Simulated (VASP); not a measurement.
## AlP: single point with PBEsol

**Measured values to compare with.**

From a printed reference work, data compilation, for a bulk crystal of AlP at 4.2 K: band gap 2.505 eV (indirect).

Crystal: AlP.

```
P Al
1.0
     0.00000    2.72550    2.72550
     2.72550    0.00000    2.72550
     2.72550    2.72550    0.00000
P Al
1 1
Direct
  0.75000 0.75000 0.75000
  0.00000 0.00000 0.00000
```

- Program: VASP 6.6.1
- Task: single point
- Functional: PBEsol
- Potentials or basis: VASP PAW PBE potentials, release 64 (P, Al)
- Cutoff: 500 eV
- k mesh: 8 × 8 × 8
- Occupations: fermi-dirac, width 0.05 eV
- Spin: no spin polarisation
- Dipole correction: no
- Further INCAR settings: ALGO = Normal; EDIFF = 1e-06; NBANDS = 11

```
Pressure               : 1.0 GPa
Band gap on the k mesh : 1.43 eV, indirect (least direct gap 3.25 eV)
```

Levels at points of the mesh, in eV from the valence-band top:
```
           k point  band 2  band 3  band 4  band 5  band 6  band 7
(0.00, 0.00, 0.00)    0.00    0.00    0.00    3.25    4.52    4.52
(0.50, 0.00, 0.00)   -5.60   -0.77   -0.77    2.75    4.75    4.75
(0.50, 0.50, 0.00)   -5.36   -2.13   -2.13    1.43    2.37   11.03
```

Run time: 7.8 s on 1 thread of AMD EPYC 7R13 Processor (Zen 3), with other jobs on the host, peak memory 0.12 GiB.

Against the measured gap of AlP, 2.505 eV (indirect; 4.2 K; a printed reference work, data compilation), the calculated 1.43 eV is off by -1.08 eV. The value is that of PBEsol on a finite k mesh, which can miss the band edges, without temperature or zero-point motion. Semilocal functionals fall short of measured gaps as a rule.

Caveat: the PAW data sets were made with another functional, which shifts forces and pressure a little.
